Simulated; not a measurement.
Crystal: TiH2.

```
CELL_PARAMETERS angstrom
-1.59650 1.59650 2.13350
1.59650 -1.59650 2.13350
1.59650 1.59650 -2.13350
ATOMIC_POSITIONS crystal
Ti 0.00000 0.00000 0.00000
H 0.25000 0.75000 0.50000
H 0.75000 0.25000 0.50000
```

Base run:

```yaml
Program: an electronic-structure code
Functional: LDA
Potentials_or_basis: built-in PAW
Cutoff: "420 eV (not typed: the program's choice for these potentials)"
k_mesh: 12 × 12 × 12
Occupations: gaussian, width 0.1 eV
Spin: no spin polarisation
```

Its results: band gap on the k mesh none (metal or under the smearing width); pressure -8.9 GPa.

Question: The run is repeated on the same cell with these changes: functional from LDA to PBE; occupations from gaussian, width 0.1 eV to gaussian, width 0.02 eV. What comes out?

Answer: Band gap on the k mesh none (metal or under the smearing width); pressure -1.1 GPa.

Caveats: the PAW data sets come from PBE, with cores solved anew for the run's functional, which leaves a small shift of forces and pressure (some runs).

Cost: of two timed runs behind this (inputs of 3 atoms), the shorter took 2.5 s of wall time and the longer 7.6 s, on one thread of Intel Xeon at 2.3 GHz. Of these: PBE single point, 2.5 s. The hosts were shared, and the program was a development build.
